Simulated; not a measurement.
K2S:

```
K S
1.0
     5.30270    0.00000    0.00000
    -2.65135    4.59228    0.00000
     0.00000    0.00000    7.29388
K S
4 2
Direct
  0.33333 0.66667 0.25000
  0.00000 0.00000 0.50000
  0.00000 0.00000 0.00000
  0.66667 0.33333 0.75000
  0.66667 0.33333 0.25000
  0.33333 0.66667 0.75000
```

The cell comes from a database or a generator and needn't be the stable form of this composition.

- Program: an electronic-structure code
- Task: single point
- Functional: PBE
- Potentials or basis: built-in PAW
- Cutoff: 420 eV (not typed: the program's choice for these potentials)
- k mesh: 6 × 6 × 4
- Occupations: fermi-dirac, width 0.05 eV
- Spin: no spin polarisation

On this cell: pressure 0.0 GPa; largest force under 0.003 eV/Å; band gap on the k mesh 2.05 eV, direct.

The same run follows on a disturbed copy (atoms moved at random, drawn with an rms of 0.05 Å):

```
CELL_PARAMETERS angstrom
5.30270 0.00000 0.00000
-2.65135 4.59228 0.00000
0.00000 0.00000 7.29388
ATOMIC_POSITIONS crystal
K 0.33904 0.66861 0.25494
K 0.99283 0.99201 0.50234
K 0.01123 0.00577 0.00126
K 0.65693 0.33217 0.75469
S 0.66100 0.31970 0.24770
S 0.32812 0.67335 0.74859
```

Problem. What does the disturbed cell give?

Solution. The energy moves by +2.2 meV/atom; pressure 0.1 GPa; largest force 0.198 eV/Å; band gap on the k mesh 2.05 eV, direct.

Forces in eV/Å, atoms in the order of the input:
```
K   -0.065 -0.170 -0.001
K   -0.003  0.025 -0.011
K   -0.044 -0.014  0.015
K    0.080  0.070  0.003
S    0.011  0.197  0.005
S    0.021 -0.109 -0.012
```

Stress tensor (GPa, compression positive):
```
-0.33  0.15  0.00
 0.15  0.38  0.00
 0.00  0.00  0.13
```

A k mesh can miss the band edges.

Run times: of two timed runs behind this (PBE single point; inputs of 6 atoms), the shorter took 1.8 s of wall time and the longer 6.5 s, on 2 threads of Intel Xeon Platinum 8581C (Emerald Rapids). Launch command: `dft run input.yaml --threads 2 --pin off --max-ram 5120MiB --backend cpu --events-out ev --progress --plain --runs-dir out`. The hosts were shared with other jobs. The program was a development build.
